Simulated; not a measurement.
**Bi: relaxation of cell and atoms with PBEsol**

Crystal: Bi.

```xyz
1
Lattice="-1.9814 1.9814 1.9814 1.9814 -1.9814 1.9814 1.9814 1.9814 -1.9814" Properties=species:S:1:pos:R:3 pbc="T T T"
Bi    0.0000    0.0000    0.0000
```

This isn't the form of Bi at room conditions, which is rhombohedral.

* Program: an electronic-structure code
* Task: relaxation of cell and atoms
* Functional: PBEsol
* Potentials or basis: built-in PAW
* Cutoff: 420 eV (not typed: the program's choice for these potentials)
* k mesh: 9 × 9 × 9
* Occupations: fermi-dirac, width 0.05 eV
* Spin: no spin polarisation
* Target pressure: 20 GPa
* Target pressure (GPa): 20

```
Relaxed volume                                         : 24.35 Å³/atom
Relaxed cell                                           : a = 3.163 Å, b = 3.163 Å, c = 3.163 Å, α = 109.47°, β = 109.47°, γ = 109.47°
Space group after relaxing (to 0.05 Å)                 : Im-3m (No. 229)
Energy change on relaxing (the enthalpy is what falls) : +281.8 meV/atom
Ionic steps                                            : 6
Pressure after relaxing                                : 20.0 GPa
Band gap on the k mesh                                 : none (metal or under the smearing width)
```

The path:
| step | energy change (eV) | largest force (eV/Å) | volume (Å³) |
| --- | --- | --- | --- |
| 1 | 0.0000 | 0.0000 | 31.12 |
| 2 | 0.0709 | 0.0000 | 26.78 |
| 3 | 0.4329 | 0.0000 | 23.30 |
| 4 | 0.2648 | 0.0000 | 24.48 |
| 5 | 0.2805 | 0.0000 | 24.35 |
| 6 | 0.2818 | 0.0000 | 24.35 |

Final structure:
```xyz
1
Lattice="-1.8259 1.8259 1.8259 1.8259 -1.8259 1.8259 1.8259 1.8259 -1.8259" Properties=species:S:1:pos:R:3 pbc="T T T"
Bi    0.0000    0.0000    0.0000
```

Levels at points of the mesh, in eV from the Fermi level:
```
           k point  band 5  band 6  band 7  band 8  band 9  band 10
(0.00, 0.00, 0.00)  -23.23  -15.77    6.92    6.92    6.92    10.15
```

It took 3.7 s on 2 threads of Arm Neoverse V1, on a shared host, peak memory 0.29 GiB.

Caveat: the volume moved by over 15 %; the plane-wave basis is chosen anew once the cell has moved, so the energies of steps on either side of that aren't comparable; spin-orbit coupling is left out, which moves the levels of the heavy elements; the PAW data sets come from PBE, with cores solved anew for the run's functional, which leaves a small shift of forces and pressure.
